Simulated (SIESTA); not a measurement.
TaC:

```
Ta C
1.0
     0.00000    2.22300    2.22300
     2.22300    0.00000    2.22300
     2.22300    2.22300    0.00000
Ta C
1 1
Direct
  0.00000 0.00000 0.00000
  0.50000 0.50000 0.50000
```

```yaml
Program: SIESTA 5.4.2
Task: single point
Functional: PBE
Potentials_or_basis: PseudoDojo 0.4 standard (PBE files)
Basis: DZP (energy shift 0.002 Ry)
Grid_cutoff: 800 Ry
Energy_shift: 0.002 Ry
k_mesh: 10 × 10 × 10
Occupations: fermi-dirac, width 0.05 eV
Spin: no spin polarisation
```

On this cell: pressure 10.2 GPa; largest force zero by symmetry; band gap on the k mesh none (metal or under the smearing width).

The same run follows on a disturbed copy (atoms moved at random, drawn with an rms of 0.05 Å):

```
CELL_PARAMETERS angstrom
0.00000 2.22300 2.22300
2.22300 0.00000 2.22300
2.22300 2.22300 0.00000
ATOMIC_POSITIONS crystal
Ta 0.01038 0.98886 0.98331
C 0.49476 0.49546 0.50655
```

**Question.** What changes?

**Answer.** The energy (extrapolated to zero smearing) moves by +16.9 meV/atom; pressure 11.0 GPa; largest force 0.958 eV/Å; band gap on the k mesh none (metal or under the smearing width).

Forces on the atoms (eV/Å):
```
Ta   0.891  0.226 -0.268
C   -0.892 -0.227  0.268
```

Stress tensor (GPa, compression positive):
```
12.51  0.02 -0.01
 0.02 10.13 -0.01
-0.01 -0.01 10.21
```

Caveats: semicore shells carry a single zeta, which can move pressures by several GPa and volumes by a few percent; the basis of atomic orbitals isn't converged, which shifts pressures, moduli and gaps.

Of two timed runs behind this (PBE single point; inputs of 2 atoms), the shorter took 95 s of wall time and the longer 1.7 min, on one thread of Arm Neoverse V1. Launch command: `siesta < TaC.fdf > TaC.out 2>&1`. The hosts were shared, so the times are rough.
